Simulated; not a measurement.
Strain and the gap of CaHCl (P4/nmm)

CaHCl (started from an entry of an open crystallographic database) with hydrogen sites as listed, relaxed with r2SCAN+rVV10 in a PAW code. The symmetry is P4/nmm (No. 129, tetragonal); a = 3.799 Å, c = 6.808 Å in the conventional setting, 16.37 Å³ an atom. Around Ca lie 4 H at 2.31 Å and 5 Cl at 2.89–3.11 Å; around H lie 4 Ca at 2.31 Å and 4 Cl at 3.04 Å; around Cl lie 5 Ca at 2.89–3.11 Å and 4 H at 3.04 Å.

The axes x, y and z are those of this cell:
```xyz
6
Lattice="3.7990 0.0000 0.0000 0.0000 3.7990 0.0000 0.0000 0.0000 6.8076" Properties=species:S:1:pos:R:3 pbc="T T T"
Ca    0.0000    1.8995    1.3176
Ca    1.8995    0.0000    5.4900
H     0.0000    0.0000    0.0000
H     1.8995    1.8995    0.0000
Cl    0.0000    1.8995    4.4311
Cl    1.8995    0.0000    2.3766
```

Unstrained: With PBE the valence top lies at k = (-0.062, -0.062, -1/2) and the conduction bottom at Z, 3.770 eV higher; the smallest vertical gap, at Z, is 3.774 eV. Least and direct gap differ so little that the kind isn't settled. r2SCAN gives a direct gap of 4.223 eV at Z. The HSE06 gap is direct at Z: 4.943 eV. Meshes: PBE 6×6×4, r2SCAN 6×6×4, HSE06 4×4×2. Strains are changes of length per length. After each strain the atoms were relaxed again with r2SCAN+rVV10 within the symmetry that the strain leaves, so tilts or polar shifts that break it weren't tested; points keep the names that they have in the unstrained zone. (Simulation; spin polarisation is off.)

Changes of the least gap in eV (an overlap counts as a negative gap):
```tsv
strain	volume change (%)	space group	PBE	r2SCAN	HSE06
isotropic -5.29 % on every length	-15.0	P4/nmm	-0.136	-0.121	-0.125
epitaxial +3.89 % in the xy plane, free normal strain -4.21 %	+3.4	P4/nmm	+0.198	+0.218	+0.253
uniaxial -3.98 % along z	-4.0	P4/nmm	+0.055	+0.070	+0.086
```

Isotropic -5.29 % on every length. HSE06: the gap goes from 4.943 to 4.818 eV (-0.125 eV); it turns from direct (Z) to indirect ((-0.109, 0.109, -1/2) → Z); least and direct gap lie within 0.04 eV, so its kind isn't settled. Stress change with PBE, compression positive: xx +12.50, yy +12.50, zz +10.26 GPa.

Epitaxial +3.89 % in the xy plane, free normal strain -4.21 %. HSE06: the gap goes from 4.943 to 5.196 eV (+0.253 eV); it turns from direct (Z) to indirect ((-1/8, 1/8, -1/2) → Z); least and direct gap lie within 0.04 eV, so its kind isn't settled. Stress change with PBE, compression positive: xx -2.73, yy -2.73, zz -0.18 GPa.

Uniaxial -3.98 % along z, other directions held. HSE06: the gap goes from 4.943 to 5.029 eV (+0.086 eV); least and direct gap lie within 0.04 eV, so its kind isn't settled. Stress change with PBE, compression positive: xx +1.68, yy +1.68, zz +2.75 GPa.

Where an edge lies off the special points, it is a point of the mesh or the k point where a search put PBE's edge or least direct gap, reused for the other functionals, whose own edges may lie a little apart.

Coordinates of k points refer to the reciprocal vectors of the primitive cell of the runs.

The meshes of the hybrids are coarse, so their gaps aren't converged to the digits shown.

Wall time of the runs with 6 atoms in the input: PBE single point (4 runs), 1.5 to 1.7 s each; r2SCAN single point (4 runs), 3.5 to 4.1 s each; HSE06 single point (4 runs), 20 to 28 s each. They ran on 4 threads of Arm Neoverse V1. Launch command: `dft run input.yaml --threads 4 --pin off --max-ram 4608MiB --backend cpu --events-out ev --progress --plain --runs-dir out`. The times give a sense of scale, and aren't a controlled comparison. The hosts were shared, so the times are rough. The program was a development build.
